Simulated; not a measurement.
Space group Pm-3m (No. 221). a = 3.282 Å, b = 3.282 Å, c = 3.282 Å, α = 90.00°, β = 90.00°, γ = 90.00°
| atom | site | symmetry | x | y | z |
| --- | --- | --- | --- | --- | --- |
| Zr | 1b | m-3m | 0.5000 | 0.5000 | 0.5000 |
| Os | 1a | m-3m | 0.0000 | 0.0000 | 0.0000 |

Equation of state of this ZrOs structure (not necessarily the ground state), with shape and atoms relaxed at each volume where symmetry leaves them free. It has no gap at any of these volumes. The calculation used an electronic-structure code, DFT PBE, scalar-relativistic, plane waves, PAW.

Cutoff 420 eV; k points 14×14×14 on the computed 2-atom cell (Γ-centred); Gaussian smearing, width 0.10 eV; no spin polarisation.

| V (Å³/atom) | E − E(largest V) (meV/atom) | P (GPa) |
| --- | --- | --- |
| 15.558 | 110.05 | 34.78 |
| 16.089 | 13.07 | 24.05 |
| 16.619 | -51.08 | 14.80 |
| 17.149 | -86.69 | 6.82 |
| 17.680 | -97.66 | -0.01 |
| 18.210 | -87.69 | -5.82 |
| 18.741 | -60.00 | -10.76 |
| 19.448 | 0.00 | -16.24 |

**Question.** Fit a third-order Birch–Murnaghan equation to E(V).

**Answer.** V0 = 17.68 Å³/atom, B0 = 209 GPa, B0' = 4.2.

Spin-orbit coupling is left out, which matters for the bands of heavy elements.

Wall time of the runs with 2 atoms in the input, where recorded: PBE single point (7 runs), 1.7 to 2.4 s each on one thread (processor not recorded); PBE cell relaxation, 21 s on one thread of Arm Neoverse V1. The times give a sense of scale, and aren't a controlled comparison. Some hosts were shared, so the times are rough. The program was a development build.
